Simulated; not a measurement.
**FeN (F-43m)**

Computed with DFT PBE, scalar-relativistic, plane waves, PAW.

Plane waves to 420 eV, a k mesh through Γ of 18×18×18 on the computed 2-atom cell and Gaussian smearing (0.10 eV); no spin polarisation.

The structure is relaxed at this level of theory with its symmetry kept. Whether it is the stable form of this composition wasn't checked.

```yaml
crystal:
  lattice:
    - [0.00000, 2.11164, 2.11164]
    - [2.11164, 0.00000, 2.11164]
    - [2.11164, 2.11164, 0.00000]
  atoms:
    - { symbol: Fe, position: [0.00000, 0.00000, 0.00000] }
    - { symbol: N, position: [0.75000, 0.75000, 0.75000] }
```

```
Space group                                                       : F-43m (No. 216)
Volume per atom                                                   : 9.42 Å³
Formation energy from the elements' standard states (uncorrected) : -0.130 eV/atom
Kohn–Sham band gap                                                : none (metal)
Density of states at the Fermi level                              : 1.23 states/eV per cell
Löwdin character within 0.5 eV of the Fermi level                 : Fe 3d 76 %, N 2p 16 %
Bader charges (e)                                                 : Fe (1 in the cell) 1.10, N (1 in the cell) -1.10
```

A ferromagnetic start lost its moments in a first run, so spin was left out; other magnetic orders weren't tried.

Cost: 1 run of about 0.58 core-minutes, on Arm Neoverse V1 (shared hosts).